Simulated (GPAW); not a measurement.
Crystal: Cu3Pd.

```
CELL_PARAMETERS angstrom
3.69000 0.00000 0.00000
0.00000 3.69000 0.00000
0.00000 0.00000 3.69000
ATOMIC_POSITIONS crystal
Pd 0.00000 0.00000 0.00000
Cu 0.50000 0.50000 0.00000
Cu 0.50000 0.00000 0.50000
Cu 0.00000 0.50000 0.50000
```

```yaml
Program: GPAW 26.7.0
Task: single point
Functional: PBE
Potentials_or_basis: GPAW PAW data sets (gpaw-data 1.2.1)
Cutoff: 600 eV
Basis: pw
k_mesh: 7 × 7 × 7
Occupations: fermi-dirac, width 0.05 eV
Spin: no spin polarisation
```

On this cell: pressure 5.0 GPa; largest force zero by symmetry; band gap on the k mesh none (metal or under the smearing width).

The same run follows on a disturbed copy (atoms moved at random, drawn with an rms of 0.05 Å):

```
Pd Cu
1.0
     3.69000    0.00000    0.00000
     0.00000    3.69000    0.00000
     0.00000    0.00000    3.69000
Pd Cu
1 3
Direct
  0.99602 0.00805 0.00156
  0.50065 0.50391 0.00011
  0.48824 0.99685 0.49479
  0.99401 0.48020 0.49675
```

Task: What does the disturbed cell give?

Result: The energy (extrapolated to zero smearing) moves by +10.4 meV/atom; pressure 5.5 GPa; largest force 0.715 eV/Å; band gap on the k mesh none (metal or under the smearing width).

Forces on the atoms (eV/Å):
```
Pd  -0.061 -0.629 -0.236
Cu  -0.146  0.034 -0.087
Cu   0.202 -0.106  0.186
Cu   0.004  0.702  0.137
```

Stress tensor (GPa, compression positive):
```
 5.25 -0.14  0.08
-0.14  5.44  0.20
 0.08  0.20  5.78
```

Caveats: with these Cu and Au data sets, volumes or pressures lay over 1.5 % or 2 GPa off other programs in two to four cells of ten.

Of two timed runs behind this (PBE single point; inputs of 4 atoms), the shorter needed 35 s of wall time and the longer 5.3 min, on one thread of Arm Neoverse V2. The hosts were shared with other jobs, which can slow a run.
